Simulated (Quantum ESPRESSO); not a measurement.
A run of Quantum ESPRESSO 7.5:

Contents of pw.in:

```
&CONTROL
  calculation = 'vc-relax'
  prefix = 'pwscf'
  outdir = './tmp'
  pseudo_dir = './pseudo'
  tprnfor = .true.
  tstress = .true.
  disk_io = 'low'
  nstep = 40
  forc_conv_thr = 0.0004
  etot_conv_thr = 1d-05
/
&SYSTEM
  ibrav = 0
  nat = 2
  ntyp = 2
  ecutwfc = 52
  ecutrho = 414
  nbnd = 21
  occupations = 'smearing'
  smearing = 'fd'
  degauss = 0.00367493
/
&ELECTRONS
  conv_thr = 4d-10
  electron_maxstep = 120
  mixing_beta = 0.5
/
&IONS
  ion_dynamics = 'bfgs'
/
&CELL
  cell_dynamics = 'bfgs'
  press = 20
  press_conv_thr = 0.3
/
ATOMIC_SPECIES
Rh   102.9055 rh_pbesol_v1.4.uspp.F.UPF
Ti    47.8670 ti_pbesol_v1.4.uspp.F.UPF
CELL_PARAMETERS bohr
   5.8868786029    0.0000000000    0.0000000000
   0.0000000000    5.8868786029    0.0000000000
   0.0000000000    0.0000000000    5.8868786029
ATOMIC_POSITIONS bohr
Rh     0.0000000000    0.0000000000    0.0000000000
Ti     2.9434393014    2.9434393014    2.9434393014
K_POINTS automatic
9 9 9 0 0 0
```

Potentials or basis: GBRV 1.5 PBEsol.

Launch:

```bash
$ OMP_NUM_THREADS=1 mpirun -n 2 pw.x -nk 2 -in pw.in > pw.out
```

Hardware: 2 MPI ranks on Arm Neoverse V2, on a shared host.

How long does it take, and how much memory?

It took 52 s on 2 MPI ranks on Arm Neoverse V2 (shared host), peak memory 0.26 GiB a rank. Counts: scf iterations 51, k pools 2, bands 21, ion steps 3, k points 35, g dense 28991.
